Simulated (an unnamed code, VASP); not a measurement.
## One calculation of MgSe, two programs

```
Mg Se
1.0
     0.00000    2.96893    2.96893
     2.96893    0.00000    2.96893
     2.96893    2.96893    0.00000
Mg Se
1 1
Cartesian
  0.0000 0.0000 0.0000
  1.4845 1.4845 1.4845
```

The cell comes from a database or a generator and needn't be the stable form of this composition.

Alike in both runs: task single point; functional PBE; k mesh 6 × 6 × 6; occupations gaussian, width 0.1 eV; no spin polarisation.

|  | VASP | unnamed code |
| --- | --- | --- |
| version | VASP 6.6.1 | unnamed code |
| potentials or method | VASP PAW PBE potentials, release 64 (Mg, Se) | scalar-relativistic, plane waves, PAW |
| plane-wave cutoff (eV) | 520 | 420 |
| valence electrons in the cell | 8 | 26 |

|  | VASP | unnamed code | unnamed code less VASP |
| --- | --- | --- | --- |
| gap on the k mesh at the Fermi level (eV) | 2.66 | 2.67 | +0.007 |
| least direct gap on the mesh (eV) | 2.66 | 2.67 | +0.007 |
| pressure (GPa) | 1.3 | 1.4 | +0.04 |

With one functional, cell and mesh, what is left measures potentials, basis and numerics. The two sets of potentials don't hold the same shells in valence.

Expect the measured gap to be larger: semilocal functionals such as PBE lack the derivative discontinuity.

Time and hardware:

- unnamed code: 2.5 s of wall time on 1 thread of an Arm Neoverse N1, started by `dft run input.yaml --threads 1 --pin off --max-ram 1228MiB --backend cpu --events-out ev --progress --plain --runs-dir out`.

Each run was timed once on a shared host, so it is rough. A run may also have computed things that aren't shown. The unnamed code was a development build.
